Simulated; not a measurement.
# C: relaxation

Aim: relax C.

Program: an electronic-structure code. Level of theory: DFT LDA, scalar-relativistic, plane waves, PAW. These are calculated values, not measurements.

**The experiment to reproduce.**

From “Characterization of the Materials Synthesized by High Pressure-High Temperature Treatment of a Polymer Derived t-BC2N Ceramic”, 2011, pmc:5448883, for a powder of C: lattice constant a 3.567 Å.

How close the calculation comes is told below.

## 1. Starting point

The structure is cubic, space group Fd-3m (No. 227). Conventional cell: a = 3.567 Å, b = 3.567 Å, c = 3.567 Å, α = 90.00°, β = 90.00°, γ = 90.00°. C (site symmetry -43m) has 4 C at 1.54 Å as nearest neighbours.

Coordinates:

```
CELL_PARAMETERS angstrom
0.00000 1.78340 1.78340
1.78340 0.00000 1.78340
1.78340 1.78340 0.00000
ATOMIC_POSITIONS crystal
C 0.50000 0.50000 0.50000
C 0.75000 0.75000 0.75000
```

Source of the structure: the Crystallography Open Database.

## 2. Quick check of gap, pressure and forces

Input file input.yaml:

```yaml
crystal:
  lattice:
    - [0.0, 1.7834, 1.7834]
    - [1.7834, 0.0, 1.7834]
    - [1.7834, 1.7834, 0.0]
  atoms:
    - { symbol: C, position: [0.5, 0.5, 0.5] }
    - { symbol: C, position: [0.75, 0.75, 0.75] }
basis:
  ecutwfc: 420
kpoints:
  mp_grid: { grid: [8, 8, 8] }
hamiltonian:
  xc: lda
scf:
  occupations: { method: gaussian, width: 0.1 }
output:
  forces: true
  stress: true
  eigenvalues: true
```

On the command line:

```
$ dft run input.yaml --threads 4 --pin off --max-ram 12288MiB --backend cpu --events-out ev --progress --plain --runs-dir out
```

Log:

```text
Warning: RAYON_NUM_THREADS=4 ignored (pool sized by the plan → 4); use --threads N
Engine: dft, x86_64-unknown-linux-gnu
Pseudopotentials: kind: paw
Pseudopotential: C, paw, valence charge 4, recommended cutoff 420 eV (normal), C.paw
Functional definition: SPW92
  exchange = slater_x
  correlation = pw_c
Crystal: 2 atoms, lattice volume = 11.344 Å³
Basis set: ecut = 420 eV, 229 PW (Γ)
Bands: 8, of which v1, the nominal top of the filled ones, is band 4 counted from 1 (3 counted from 0)
Symmetry: 48 space group operations
Space group: Fd-3m (ITA 227), of the structure as read, at distance tolerance 2.2e-5 Å
k-points: 29 of 512
Non-local potential: C, projectors of the file, l = 0: 2, l = 1: 2, l = 2: 1
PAW form: soft (Blöchl's): semilocal exchange-correlation on the pseudo side does not see the compensation charge
PAW frozen core: C, regenerated for the run's functional, and the local potential with it (the file was generated under x = pbe(κ = 0.804, μ = 0.2195149727645171), c = pbe(β = 0.06672455060314922))
PAW one-centre angular grid: C, 110 points (default); XC on 64 Gauss nodes
Initial density: superposition of atomic densities (neutral atoms: chi_scale 0, normalization atom), corrected by the library's trained network
Initial wavefunctions: pseudopotential atomic-orbital guess
Functional: x = slater, c = lda
SCF iter   1: F=—  HF=-485.971002 eV  |F-HF|=—  |Δ(HF+E_count)|=         —  Δρ=7.12e-3  dr2=1.98e-3  ethr=1.77e-3  ⟨swp⟩=4.5  Hψ=1487  notcnv=0
preconditioner: auto → none  [insulator: Δε(μ)=4.100 eV  Ē_g=19.481 eV  σ=0.100 eV  W_gap=1.00  n_scr=0 (ndim 8)  ℏωp=31.2 eV  f_vac=0.000  D(μ)=0.00/eV (n_scr^D=0)  ε∞_Penn≈3.6]
SCF iter   2: F=—  HF=-485.970573 eV  |F-HF|=—  |Δ(HF+E_count)|=   4.29e-4  Δρ=3.35e-3  dr2=4.39e-4  ethr=2.48e-5  ⟨swp⟩=1.0  Hψ=467  notcnv=0
SCF iter   3: F=—  HF=-485.970453 eV  |F-HF|=—  |Δ(HF+E_count)|=   1.20e-4  Δρ=9.91e-5  dr2=1.00e-6  ethr=5.49e-6  ⟨swp⟩=1.0  Hψ=232  notcnv=0
SCF iter   4: F=—  HF=-485.970454 eV  |F-HF|=—  |Δ(HF+E_count)|=   8.63e-7  Δρ=2.59e-5  dr2=4.53e-8  ethr=1.25e-8  ⟨swp⟩=2.7  Hψ=339  notcnv=0
iter 5 did not close the SCF: its close was put off for the readings that it lacked (scf_convergence_deferred on its scf_iter line)
SCF iter   5: F=-485.970454 eV  HF=-485.970454 eV  |F-HF|=7.42e-10  |Δ(HF+E_count)|=   8.35e-9  Δρ=3.69e-6  dr2=1.19e-9  ethr=5.67e-10  ⟨swp⟩=2.4  Hψ=339  notcnv=0
SCF iter   6: F=-485.970454 eV  HF=-485.970454 eV  |F-HF|=2.16e-12  |Δ(HF+E_count)|=  5.31e-10  Δρ=6.06e-7  dr2=1.05e-11  ethr=1.49e-11  ⟨swp⟩=1.0  Hψ=702  notcnv=0
SCF 1 converged in 6 iterations: F = -485.970454 eV  dr2 = 1.05e-11
SCF converged after 6 iterations
Free energy (F): -485.970454 eV
Harris-Foulkes:  -485.970454 eV  (|F-HF|=2.16e-12)
Internal energy: -485.970454 eV  (E = F + TS)
E sigma→0 (E₀):  -485.970454 eV
Fermi energy:    15.112899 eV
--- Per-component energies (eV) ---
  E_band       = 33.221703
  E_kinetic    = 184.437634
  E_local      = -124.342443  (includes V_loc(G=0)·N_el)
  E_nonlocal   = 55.371715
  E_hartree    = 26.561167
  E_xc         = -96.665285
  E_vxc        = -120.323515  (∫ρ·V_xc dr)
  E_paw        = -183.503418  (= ΣΔE_a)
  E_vpaw       = -15.044032  (= ΣTr[D̂ρ^β])
  E_aug_tail   = 0.000021  (compensation charges beyond the density's cutoff)
  E_ewald      = -347.955510
  E_core_change = 0.125665  (= ΣΔE_core)
  E_smearing   = -0.000000  (= −TS)
  E_closure    = -0.000000  (closes the sum)
  Σ components = -485.970454   (vs F -485.970454, Δ=0.00e0)
--- Forces (eV/Å), atoms counted from 1 ---
  atom   1  C      0.00000000     0.00000000     0.00000000
  atom   2  C      0.00000000    -0.00000000    -0.00000000
  max |Σ_I F_I| component: 7.40e-17 eV/Å
--- Stress (GPa, compression-positive) ---
      -13.104716      -0.000000       0.000000
       -0.000000     -13.104716       0.000000
       -0.000000       0.000000     -13.104716
  P = ⅓ Tr σ = -13.1047 GPa (-131.047 kbar)
--- Band table (eV; the first three rows and the last of 29) ---
  k-point 0: bands = ["-8.2653", "13.0616", "13.0616", "13.0616", "18.6007", "18.6007", "18.6007", "26.5579"]
  k-point 1: bands = ["-7.8337", "10.6687", "12.4093", "12.4093", "19.4540", "19.4540", "19.8994", "26.8555"]
  k-point 2: bands = ["-6.5512", "6.5220", "11.3157", "11.3157", "20.7848", "20.7848", "21.2421", "27.6097"]
  k-point 28: bands = ["1.2753", "1.2753", "4.6969", "4.6969", "23.5058", "23.5058", "25.3730", "25.3730"]
```

Run time: 0.41 s. Hardware: 4 threads of Intel Xeon Platinum 8488C (Sapphire Rapids), shared host; peak memory 0.36 GiB.

Read-out: pressure -13.1 GPa, largest force 0.00 eV/Å, gap on this mesh 4.10 eV. With stress or forces this large, a rough relaxation on a coarse mesh goes ahead of the careful one.

## 3. A loose first relaxation

input.yaml: that of step 2 with these lines changed.

```diff
@@ -11,3 +11,3 @@
 kpoints:
-  mp_grid: { grid: [8, 8, 8] }
+  mp_grid: { grid: [10, 10, 10] }
 hamiltonian:
@@ -20 +20,6 @@
   eigenvalues: true
+relax:
+  adjacent_minimum: "off"
+  f_tol: 0.05
+  max_steps: 80
+  cell: { stress_tol: 0.5 }
```

On the command line:

```
$ dft run input.yaml --threads 4 --pin off --max-ram 12288MiB --backend cpu --events-out ev --progress --plain --runs-dir out
```

Log:

```text
Warning: RAYON_NUM_THREADS=4 ignored (pool sized by the plan → 4); use --threads N
[... 6 set-up lines as earlier in the session ...]
Crystal: 2 atoms, lattice volume = 11.344 Å³
Basis set: ecut = 420 eV, 229 PW (Γ)
Bands: 8, of which v1, the nominal top of the filled ones, is band 4 counted from 1 (3 counted from 0)
[... 2 set-up lines as earlier in the session ...]
k-points: 47 of 1000
[... 7 set-up lines as earlier in the session ...]
SCF iter   1: F=—  HF=-485.971733 eV  |F-HF|=—  |Δ(HF+E_count)|=         —  Δρ=7.12e-3  dr2=1.99e-3  ethr=1.77e-3  ⟨swp⟩=4.6  Hψ=2421  notcnv=0
preconditioner: auto → none  [insulator: Δε(μ)=4.136 eV  Ē_g=19.479 eV  σ=0.100 eV  W_gap=1.00  n_scr=0 (ndim 8)  ℏωp=31.2 eV  f_vac=0.000  D(μ)=0.00/eV (n_scr^D=0)  ε∞_Penn≈3.6]
SCF iter   2: F=—  HF=-485.971257 eV  |F-HF|=—  |Δ(HF+E_count)|=   4.76e-4  Δρ=3.35e-3  dr2=4.42e-4  ethr=2.49e-5  ⟨swp⟩=1.0  Hψ=755  notcnv=0
SCF iter   3: F=—  HF=-485.971136 eV  |F-HF|=—  |Δ(HF+E_count)|=   1.21e-4  Δρ=9.90e-5  dr2=1.00e-6  ethr=5.52e-6  ⟨swp⟩=1.0  Hψ=376  notcnv=0
SCF iter   4: F=—  HF=-485.971140 eV  |F-HF|=—  |Δ(HF+E_count)|=   3.46e-6  Δρ=2.81e-5  dr2=5.52e-8  ethr=1.26e-8  ⟨swp⟩=2.6  Hψ=550  notcnv=0
iter 5 did not close the SCF: its close was put off for the readings that it lacked (scf_convergence_deferred on its scf_iter line)
SCF iter   5: F=-485.971140 eV  HF=-485.971140 eV  |F-HF|=8.53e-10  |Δ(HF+E_count)|=   1.25e-8  Δρ=3.89e-6  dr2=1.35e-9  ethr=6.90e-10  ⟨swp⟩=2.3  Hψ=551  notcnv=0
SCF iter   6: F=-485.971140 eV  HF=-485.971140 eV  |F-HF|=2.50e-12  |Δ(HF+E_count)|=  6.01e-10  Δρ=6.21e-7  dr2=1.10e-11  ethr=1.69e-11  ⟨swp⟩=1.2  Hψ=1136  notcnv=0
SCF 1 converged in 6 iterations: F = -485.971140 eV  dr2 = 1.10e-11
relax step   1: F+E_penalty+E_count = -485.97113950 eV  Δ(F+E_penalty+E_count) = +0.000e0 eV  max|allowed force component| = 1.850e-17 eV/Å  Δτ_max = 0.0000 Å  P = -13.134 GPa  Ω = 11.344 Å³  (6 SCF iters, dr2 threshold 1.00e-7 eV, accepted)
Crystal: 2 atoms, lattice volume = 11.141 Å³
Initial density: handed on by an earlier stage of this run
Initial wavefunctions: those handed on with the density
iter 1 solved again at ethr=3.03e-5 eV; its pass at ethr=3.10e-3 eV (dr2=2.42e-3 eV) is discarded
SCF iter   1: F=—  HF=-485.985493 eV  |F-HF|=—  |Δ(HF+E_count)|=         —  Δρ=5.02e-3  dr2=2.38e-3  ethr=3.03e-5  ⟨swp⟩=1.0  Hψ=2768  notcnv=0
preconditioner: auto → none  [insulator: Δε(μ)=4.216 eV  Ē_g=19.753 eV  σ=0.100 eV  W_gap=1.00  n_scr=0 (ndim 8)  ℏωp=31.5 eV  f_vac=0.000  D(μ)=0.00/eV (n_scr^D=0)  ε∞_Penn≈3.5]
SCF iter   2: F=—  HF=-485.984592 eV  |F-HF|=—  |Δ(HF+E_count)|=   9.01e-4  Δρ=1.91e-3  dr2=3.61e-4  ethr=2.97e-5  ⟨swp⟩=2.0  Hψ=544  notcnv=0
SCF iter   3: F=—  HF=-485.984447 eV  |F-HF|=—  |Δ(HF+E_count)|=   1.45e-4  Δρ=1.19e-4  dr2=5.55e-7  ethr=4.51e-6  ⟨swp⟩=2.8  Hψ=565  notcnv=0
SCF iter   4: F=—  HF=-485.984447 eV  |F-HF|=—  |Δ(HF+E_count)|=   7.84e-7  Δρ=3.84e-6  dr2=6.72e-10  ethr=6.94e-9  ⟨swp⟩=1.9  Hψ=483  notcnv=0
iter 5 did not close the SCF: its close was put off for the readings that it lacked (scf_convergence_deferred on its scf_iter line)
SCF iter   5: F=-485.984447 eV  HF=-485.984447 eV  |F-HF|=3.41e-12  |Δ(HF+E_count)|=  8.40e-10  Δρ=6.53e-7  dr2=1.25e-11  ethr=8.40e-12  ⟨swp⟩=2.4  Hψ=545  notcnv=0
SCF iter   6: F=-485.984447 eV  HF=-485.984447 eV  |F-HF|=1.14e-13  |Δ(HF+E_count)|=  2.96e-12  Δρ=6.83e-8  dr2=1.87e-13  ethr=1.00e-12  ⟨swp⟩=1.0  Hψ=951  notcnv=0
SCF 2 converged in 6 iterations: F = -485.984447 eV  dr2 = 1.87e-13
relax step   2: F+E_penalty+E_count = -485.98444730 eV  Δ(F+E_penalty+E_count) = -1.331e-2 eV  max|allowed force component| = 9.252e-17 eV/Å  Δτ_max = 0.0000 Å  P = -5.084 GPa  Ω = 11.141 Å³  energy of the carried Pulay correction = +1.683e-3 eV  (6 SCF iters, dr2 threshold 2.00e-7 eV, accepted)
Crystal: 2 atoms, lattice volume = 11.016 Å³
Basis set: ecut = 420 eV, 181 PW (Γ)
iter 1 solved again at ethr=1.20e-5 eV; its pass at ethr=3.10e-3 eV (dr2=9.60e-4 eV) is discarded
SCF iter   1: F=—  HF=-485.987830 eV  |F-HF|=—  |Δ(HF+E_count)|=         —  Δρ=3.18e-3  dr2=9.43e-4  ethr=1.20e-5  ⟨swp⟩=1.0  Hψ=2720  notcnv=0
preconditioner: auto → none  [insulator: Δε(μ)=4.231 eV  Ē_g=19.920 eV  σ=0.100 eV  W_gap=1.00  n_scr=0 (ndim 8)  ℏωp=31.6 eV  f_vac=0.000  D(μ)=0.00/eV (n_scr^D=0)  ε∞_Penn≈3.5]
SCF iter   2: F=—  HF=-485.987474 eV  |F-HF|=—  |Δ(HF+E_count)|=   3.57e-4  Δρ=1.21e-3  dr2=1.43e-4  ethr=1.18e-5  ⟨swp⟩=2.0  Hψ=544  notcnv=0
SCF iter   3: F=—  HF=-485.987416 eV  |F-HF|=—  |Δ(HF+E_count)|=   5.81e-5  Δρ=7.58e-5  dr2=2.21e-7  ethr=1.79e-6  ⟨swp⟩=2.9  Hψ=569  notcnv=0
iter 4 did not close the SCF: its close was put off for the readings that it lacked (scf_convergence_deferred on its scf_iter line)
SCF iter   4: F=-485.987416 eV  HF=-485.987416 eV  |F-HF|=6.93e-11  |Δ(HF+E_count)|=   1.65e-7  Δρ=2.42e-6  dr2=2.81e-10  ethr=2.76e-9  ⟨swp⟩=1.9  Hψ=488  notcnv=0
iter 5 did not close the SCF: its close was put off for the readings that it lacked (scf_convergence_deferred on its scf_iter line)
SCF iter   5: F=-485.987416 eV  HF=-485.987416 eV  |F-HF|=1.08e-12  |Δ(HF+E_count)|=  3.74e-10  Δρ=4.06e-7  dr2=4.75e-12  ethr=3.51e-12  ⟨swp⟩=2.6  Hψ=561  notcnv=0
SCF iter   6: F=-485.987416 eV  HF=-485.987416 eV  |F-HF|=5.68e-14  |Δ(HF+E_count)|=  8.53e-13  Δρ=3.68e-8  dr2=5.35e-14  ethr=1.00e-12  ⟨swp⟩=1.0  Hψ=940  notcnv=0
SCF 3 converged in 6 iterations: F = -485.987416 eV  dr2 = 5.35e-14
relax step   3: F+E_penalty+E_count = -485.98741588 eV  Δ(F+E_penalty+E_count) = -2.969e-3 eV  max|allowed force component| = 2.244e-16 eV/Å  Δτ_max = 0.0000 Å  P = +0.189 GPa  Ω = 11.016 Å³  energy of the carried Pulay correction = +2.730e-3 eV  (6 SCF iters, dr2 threshold 2.00e-7 eV, accepted)
Initial wavefunctions: pseudopotential atomic-orbital guess (no wavefunctions were taken with the density)
iter 1 solved again at ethr=3.50e-8 eV; its pass at ethr=3.10e-3 eV (dr2=2.80e-6 eV) is discarded
SCF iter   1: F=—  HF=-485.985267 eV  |F-HF|=—  |Δ(HF+E_count)|=         —  Δρ=2.49e-4  dr2=9.68e-7  ethr=3.50e-8  ⟨swp⟩=3.0  Hψ=3548  notcnv=0
preconditioner: auto → none  [insulator: Δε(μ)=4.206 eV  Ē_g=19.920 eV  σ=0.100 eV  W_gap=1.00  n_scr=0 (ndim 8)  ℏωp=31.6 eV  f_vac=0.000  D(μ)=0.00/eV (n_scr^D=0)  ε∞_Penn≈3.5]
SCF iter   2: F=—  HF=-485.985268 eV  |F-HF|=—  |Δ(HF+E_count)|=   9.20e-7  Δρ=1.22e-4  dr2=2.12e-7  ethr=1.21e-8  ⟨swp⟩=1.0  Hψ=376  notcnv=0
iter 3 did not close the SCF: its close was put off for the readings that it lacked (scf_convergence_deferred on its scf_iter line)
SCF iter   3: F=-485.985268 eV  HF=-485.985268 eV  |F-HF|=4.11e-10  |Δ(HF+E_count)|=   1.06e-7  Δρ=5.72e-6  dr2=4.61e-10  ethr=2.65e-9  ⟨swp⟩=1.9  Hψ=520  notcnv=0
iter 4 did not close the SCF: its close was put off for the readings that it lacked (scf_convergence_deferred on its scf_iter line)
SCF iter   4: F=-485.985268 eV  HF=-485.985268 eV  |F-HF|=5.68e-13  |Δ(HF+E_count)|=  3.73e-10  Δρ=3.90e-7  dr2=3.57e-12  ethr=5.76e-12  ⟨swp⟩=1.5  Hψ=412  notcnv=0
iter 5 did not close the SCF: its close was put off for the readings that it lacked (scf_convergence_deferred on its scf_iter line)
SCF iter   5: F=-485.985268 eV  HF=-485.985268 eV  |F-HF|=0.00e0  |Δ(HF+E_count)|=  3.41e-13  Δρ=1.32e-8  dr2=5.02e-15  ethr=1.00e-12  ⟨swp⟩=1.0  Hψ=376  notcnv=0
iter 6 did not close the SCF: its close was put off for the readings that it lacked (scf_convergence_deferred on its scf_iter line)
SCF iter   6: F=-485.985268 eV  HF=-485.985268 eV  |F-HF|=1.71e-13  |Δ(HF+E_count)|=  2.27e-13  Δρ=1.62e-9  dr2=2.14e-16  ethr=1.00e-12  ⟨swp⟩=1.0  Hψ=376  notcnv=0
SCF iter   7: F=-485.985268 eV  HF=-485.985268 eV  |F-HF|=1.71e-13  |Δ(HF+E_count)|=    0.00e0  Δρ=3.23e-10  dr2=8.11e-18  ethr=1.00e-12  ⟨swp⟩=1.0  Hψ=942  notcnv=0
SCF 4 converged in 7 iterations: F = -485.985268 eV  dr2 = 8.11e-18
relax step   4: F+E_penalty+E_count = -485.98526831 eV  Δ(F+E_penalty+E_count) = +2.148e-3 eV  max|allowed force component| = 1.133e-16 eV/Å  Δτ_max = 0.0000 Å  P = -0.132 GPa  Ω = 11.016 Å³  stress off target by 1.32e-1 GPa  SCF on the basis re-selected at this cell (its energy is not comparable with the rows above)  (7 SCF iters)
basis re-selected at this cell: Δ(F+E_penalty+E_count) = +2.148e-3 eV, ΔP = -0.321 GPa vs the last step (what re-selecting the basis moved, of the pressure what is left beyond the Pulay correction that the steps carried, after the strain that the cell walked since its last selection, with what the two solves' SCF thresholds leave and, on support functions, any second-order correction that the steps lacked; it is no measure of the basis error at this ecutwfc). This SCF's stress stands 1.32e-1 GPa from its target on what of the cell is left free (relax.cell.stress_tol is 5.00e-1 GPa) and its largest allowed force component is 1.13e-16 eV/Å (relax.f_tol is 5.00e-2 eV/Å): within both
SCF converged after 7 iterations
Free energy (F): -485.985268 eV
Harris-Foulkes:  -485.985268 eV  (|F-HF|=1.71e-13)
Internal energy: -485.985268 eV  (E = F + TS)
E sigma→0 (E₀):  -485.985268 eV
Fermi energy:    15.699575 eV
--- Per-component energies (eV) ---
  E_band       = 36.032764
  E_kinetic    = 186.481675
  E_local      = -122.243501  (includes V_loc(G=0)·N_el)
  E_nonlocal   = 55.773893
  E_hartree    = 26.163728
  E_xc         = -97.205470
  E_vxc        = -121.025098  (∫ρ·V_xc dr)
  E_paw        = -183.707265  (= ΣΔE_a)
  E_vpaw       = -15.281679  (= ΣTr[D̂ρ^β])
  E_aug_tail   = 0.000017  (compensation charges beyond the density's cutoff)
  E_ewald      = -351.374010
  E_core_change = 0.125665  (= ΣΔE_core)
  E_smearing   = -0.000000  (= −TS)
  E_closure    = 0.000000  (closes the sum)
  Σ components = -485.985268   (vs F -485.985268, Δ=0.00e0)
--- Forces (eV/Å), atoms counted from 1 ---
  atom   1  C     -0.00000000    -0.00000000    -0.00000000
  atom   2  C     -0.00000000     0.00000000     0.00000000
  max |Σ_I F_I| component: 3.70e-17 eV/Å
--- Stress (GPa, compression-positive) ---
       -0.132326       0.000000      -0.000000
        0.000000      -0.132326       0.000000
       -0.000000      -0.000000      -0.132326
  P = ⅓ Tr σ = -0.1323 GPa (-1.323 kbar)
--- Band table (eV; the first three rows and the last of 47) ---
  k-point 0: bands = ["-8.1275", "13.5974", "13.5974", "13.5974", "19.2200", "19.2200", "19.2200", "27.7635"]
  k-point 1: bands = ["-7.8457", "11.8945", "13.1322", "13.1322", "19.8188", "19.8188", "20.2133", "27.9210"]
  k-point 2: bands = ["-7.0045", "8.6494", "12.2319", "12.2319", "20.9707", "20.9707", "21.5587", "28.3523"]
  k-point 46: bands = ["1.5313", "1.5313", "5.1925", "5.1925", "23.0154", "23.0154", "27.3738", "27.3738"]
--- Relaxed structure (3 steps of the walk, 3 accepted, 1 SCFs on fresh bases) ---
  F+E_penalty+E_count = -485.98526831 eV   max|allowed force component| = 1.133e-16 eV/Å   (the final SCF, on the basis selected at the relaxed cell)
  cell:  # Å, volume = 11.0164 Å³
    - [7.643058049343385e-35, 1.7660493904241656, 1.7660493904241656]
    - [1.7660493904241656, 1.019074406579118e-34, 1.7660493904241656]
    - [1.7660493904241656, 1.7660493904241656, -2.547686016447795e-35]
  atoms:
    - { symbol: C, position: [0.49999999999999994, 0.49999999999999994, 0.49999999999999994] }
    - { symbol: C, position: [0.7499999999999998, 0.7499999999999998, 0.75] }
```

Wall time 1.4 s (4 threads of Intel Xeon Platinum 8488C (Sapphire Rapids), shared host); peak memory 0.4 GiB.

The steps of the relaxation:

```csv
step,energy from step 1 (eV/cell),largest force component (eV/Å),pressure (GPa),volume (Å³)
1,0.0000,0.0000,-13.13,11.34
2,-0.0133,0.0000,-5.08,11.14
3,-0.0163,0.0000,0.19,11.02
4,-0.0141,0.0000,-0.13,11.02
```

Step 1 is the start. Step 4 repeats the geometry before it on a plane-wave basis chosen anew for that cell, so its energy need not be comparable with the rows above.

Lengths and angles in the start's conventional setting:

|  | before | after | change |
| --- | --- | --- | --- |
| a (Å) | 3.567 | 3.532 | -1.0 % |
| b (Å) | 3.567 | 3.532 | -1.0 % |
| c (Å) | 3.567 | 3.532 | -1.0 % |
| volume (Å³/atom) | 5.67 | 5.51 | -2.9 % |
| shortest distance (Å) | 1.544 | 1.529 | -1.0 % |
| space group (0.01 Å) | Fd-3m | Fd-3m | same |

The run keeps the 48 symmetry operations of the start, so it could not have lowered the symmetry.

[end of part 1 of 2]
